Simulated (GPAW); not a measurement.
Wanted: an ASE script for a GPAW 26.7.0 run.

```
Task                : relaxation of cell and atoms
Functional          : LDA
Potentials or basis : the program's PAW data sets (release 1.2.1) made for this functional
Cutoff              : 800 eV
Basis               : pw
k mesh              : 7 × 7 × 4
Occupations         : fermi-dirac, width 0.05 eV
Spin                : no spin polarisation
Target pressure     : 10 GPa
Maxiter             : 150
Optimizer           : BFGS
Fmax                : 0.02 eV/Å
Max steps           : 60
Target pressure     : 10 GPa
Convergence         : density=1e-05 forces=0.0001
```

Crystal: TaN.

```
Ta N
1.0
     2.92177    0.00000    0.00000
    -1.46088    2.53033    0.00000
     0.00000    0.00000    5.91652
Ta N
2 2
Direct
  0.00000 0.00000 0.50000
  0.00000 0.00000 0.00000
  0.33333 0.66667 0.25000
  0.66667 0.33333 0.75000
```

The cell comes from a database or a generator and needn't be the stable form of this composition.

One way to write it, as run:

run.py

```python
from ase import Atoms
from ase.filters import FrechetCellFilter
from ase.io import write
from ase.optimize import BFGS
from ase.units import GPa
from gpaw import GPAW, PW

atoms = Atoms(['Ta', 'Ta', 'N', 'N'],
              cell=[[2.9217699809, 0.0, 0.0],
                    [-1.4608849905, 2.5303270275, 0.0],
                    [0.0, 0.0, 5.916515]],
              scaled_positions=[[0.0, 0.0, 0.5],
                                [0.0, 0.0, 0.0],
                                [0.3333333333, 0.6666666667, 0.25],
                                [0.6666666667, 0.3333333333, 0.75]],
              pbc=True)

calc = GPAW(mode=PW(800),
            xc='LDA',
            kpts={'size': (7, 7, 4), 'gamma': True},
            occupations={'name': 'fermi-dirac', 'width': 0.05},
            nbands=34,
            convergence={'density': 1e-05, 'forces': 0.0001},
            maxiter=150,
            txt='gpaw.txt')
atoms.calc = calc
opt = BFGS(FrechetCellFilter(atoms, scalar_pressure=10 * GPa), trajectory='relax.traj', logfile='-')
done = opt.run(fmax=0.02, steps=60)
calc.write('gs.gpw')
write('result.traj', atoms)
print('Converged:', done)
print('Cell:', atoms.cell.cellpar().round(4))
print('Volume:', round(atoms.get_volume(), 4))
print(atoms.get_scaled_positions().round(5))
```

Potentials or basis: the program's PAW data sets (release 1.2.1) made for this functional, pw.

Run with:

```console
$ OMP_NUM_THREADS=1 python run.py
```

It gave:

| Property | Result |
| --- | --- |
| Relaxed volume | 10.08 Å³/atom |
| Relaxed cell | a = 2.839 Å, b = 2.839 Å, c = 5.779 Å, α = 90.00°, β = 90.00°, γ = 120.00° |
| Space group after relaxing (to 0.05 Å) | P6_3/mmc (No. 194) |
| Energy change on relaxing (the enthalpy is what falls) | -24.4 meV/atom |
| Ionic steps | 6 |
| Pressure after relaxing | 9.9 GPa |
| Band gap on the k mesh | none (metal or under the smearing width) |

Caveat: the real-space grid changes only in steps as the cell moves.

Wall time 3.2 min on 1 thread of Arm Neoverse V1, on a shared host, peak memory 0.29 GiB.
